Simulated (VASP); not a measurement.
Write the native input for VASP 6.6.1 that does the following.

```
Task                   : single point
Functional             : PBEsol
Potentials or basis    : VASP PAW PBE potentials, release 64 (Ba_sv, Sr_sv, O)
Cutoff                 : 520 eV
k mesh                 : 9 × 9 × 9
Occupations            : gaussian, width 0.02 eV
Spin                   : no spin polarisation
Dipole correction      : no
Further INCAR settings : ALGO = Fast; EDIFF = 1e-06; NBANDS = 24
```

The structure of BaSrO2 lies in POSCAR:

```
BaSrO2
1.0
    1.8725021955      1.0810896466      6.1511105544
   -1.8725021955      1.0810896466      6.1511105544
    0.0000000000     -2.1621792932      6.1511105544
Ba Sr O
1 1 2
Direct
    0.0000000000      0.0000000000      0.0000000000
    0.5000000000      0.5000000000      0.5000000000
    0.7549841355      0.7549841355      0.7549841355
    0.2450158645      0.2450158645      0.2450158645
```

The cell comes from a database or a generator and needn't be the stable form of this composition.

These files were run (other wordings do the same):

INCAR

```
SYSTEM = BaSrO2
PREC = Accurate ; ENCUT = 520
EDIFF = 1E-6 ; ISMEAR = 0
SIGMA = 0.02 ; LREAL = .FALSE.
LASPH = .TRUE. ; NELM = 100
ALGO = Fast ; ISIF = 2
LWAVE = .FALSE. ; LCHARG = .TRUE.
GGA = PS ; LELF = .TRUE.
LVHAR = .TRUE. ; NBANDS = 24
```

KPOINTS

```
regular mesh
0
G
  9 9 9
  0 0 0
```

Potentials or basis: VASP PAW PBE potentials, release 64 (Ba_sv, Sr_sv, O).

The run is started by

```sh
$ cat potpaw_PBE.64/Ba_sv/POTCAR potpaw_PBE.64/Sr_sv/POTCAR potpaw_PBE.64/O/POTCAR > POTCAR
$ mpirun -np 1 vasp_std > vasp.out
```

Results of the run:

| Item | Value |
| --- | --- |
| Pressure | 1.5 GPa |
| Largest force | 0.116 eV/Å |
| Band gap on the k mesh | 2.47 eV, direct |

Caveat: the PAW data sets were made with another functional, which shifts forces and pressure a little; spin-orbit coupling is left out, which moves the levels of the heavy elements; an odd mesh through Γ misses points on the zone boundary, where band edges often lie.

It took 4.4 min on 1 thread of Intel(R) Xeon(R) 6975P-C (Granite Rapids), on a shared host, peak memory 0.43 GiB.
